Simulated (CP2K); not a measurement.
**HgS in CP2K: the effect of dispersion**

Crystal: HgS.

```
CELL_PARAMETERS angstrom
4.13778 0.00000 0.00000
2.06889 3.58342 0.00000
2.06889 1.19447 3.37848
ATOMIC_POSITIONS crystal
Hg 0.00000 0.00000 0.00000
S 0.75000 0.75000 0.75000
```

Measurements of this composition are mostly on another form, of space group No. 152.

Alike in all runs:

```yaml
Program: CP2K 2026.2
Task: single point
Functional: r2SCAN
Potentials_or_basis: POTENTIAL_UZH Hg GTH-SCAN-q12, S GTH-SCAN-q6; TZVP-MOLOPT-SCAN-GTH basis
Density_cutoff: 9184 eV
k_mesh: 8 × 8 × 8
Occupations: fermi-dirac, width 0.05 eV
Spin: no spin polarisation
```

| dispersion | pressure (GPa) |
| --- | --- |
| none | ? |
| D3(BJ) | 1.1 |
| D4 | 1.4 |
| rVV10 | 1.3 |
| D3(BJ)+ATM | 1.3 |

Task: What does the run with dispersion none give?

Result: Pressure 2.1 GPa.

Caveats: the basis of atomic orbitals isn't converged, which shifts pressures, moduli and gaps; pairwise dispersion overbinds metals, which lowers pressure and volume (some runs).

Cost: 5 timed runs behind this (inputs of 2 atoms) took 69 to 77 s of wall time each (median 70 s), on one thread of Arm Neoverse V2. Of these: r2SCAN+D3(BJ) single point, 69 s; r2SCAN single point, 70 s; r2SCAN+D4 single point, 70 s. Each time covers all that its run computed. The hosts were shared with other jobs.
